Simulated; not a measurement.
Input, command and steps of a relaxation.

```yaml
crystal:
  lattice:
    - [3.765147009, 0.0, 0.0]
    - [0.0, 3.8368185892, 0.0]
    - [0.0, 0.0, 5.4189296117]
  atoms:
    - { symbol: Ba, position: [0.5, 0.5, 0.5] }
    - { symbol: Sr, position: [0.0, 0.0, 0.0] }
    - { symbol: O, position: [0.5, 0.5, 0.0] }
    - { symbol: O, position: [0.0, 0.0, 0.5] }
basis:
  ecutwfc: 420
kpoints:
  mp_grid: { grid: [8, 8, 6] }
hamiltonian:
  xc: pbe
scf:
  occupations: { method: gaussian, width: 0.02 }
output:
  forces: true
  stress: true
  eigenvalues: true
relax:
  adjacent_minimum: "off"
  f_tol: 0.008
  max_steps: 40
  cell: { stress_tol: 0.015, fix: [a, angles] }
```

```bash
dft run input.yaml --threads 1 --pin off --max-ram 2560MiB --backend cpu --events-out ev --progress --plain --runs-dir out
```

The calculation used DFT PBE, scalar-relativistic, plane waves, PAW.

Of 4 frames 3 are shown, positions in Å and forces in eV/Å; the SCF threshold varies from step to step. Steps run on the plane waves of an earlier cell, with a Pulay correction in the pressure. The basis is chosen afresh for the last frame, the zero of the energies, and at times for earlier ones too; energy and pressure step there, also at an unchanged geometry. The mark taken_back stands on steps that the optimiser undid.

```xyz
4
Lattice="3.7651 0.0000 0.0000 0.0000 3.8368 0.0000 0.0000 0.0000 5.4189" Properties=species:S:1:pos:R:3:forces:R:3 pbc="T T T" step=1 free_energy_over_end_meV_per_atom=0.00 pressure_GPa=0.58
Ba    1.8826    1.9184    2.7095    0.0000    0.0000    0.0000
Sr    0.0000    0.0000    0.0000    0.0000    0.0000    0.0000
O     1.8826    1.9184    0.0000    0.0000    0.0000    0.0000
O     0.0000    0.0000    2.7095    0.0000    0.0000    0.0000
4
Lattice="3.7651 0.0000 0.0000 0.0000 3.8405 0.0000 0.0000 0.0000 5.4196" Properties=species:S:1:pos:R:3:forces:R:3 pbc="T T T" step=2 free_energy_over_end_meV_per_atom=0.04 pressure_GPa=0.49 taken_back
Ba    1.8826    1.9203    2.7098    0.0000    0.0000    0.0000
Sr    0.0000    0.0000    0.0000    0.0000    0.0000    0.0000
O     1.8826    1.9203    0.0000    0.0000    0.0000    0.0000
O     0.0000    0.0000    2.7098    0.0000    0.0000    0.0000
4
Lattice="3.7651 0.0000 0.0000 0.0000 3.8385 0.0000 0.0000 0.0000 5.4188" Properties=species:S:1:pos:R:3:forces:R:3 pbc="T T T" step=4 free_energy_over_end_meV_per_atom=0.00 pressure_GPa=0.55
Ba    1.8826    1.9192    2.7094    0.0000    0.0000    0.0000
Sr    0.0000    0.0000    0.0000    0.0000    0.0000    0.0000
O     1.8826    1.9192    0.0000    0.0000    0.0000    0.0000
O     0.0000    0.0000    2.7094    0.0000    0.0000    0.0000
```

The run took 44 s on 1 thread of Arm Neoverse V1 (shared host), peak memory 0.44 GiB.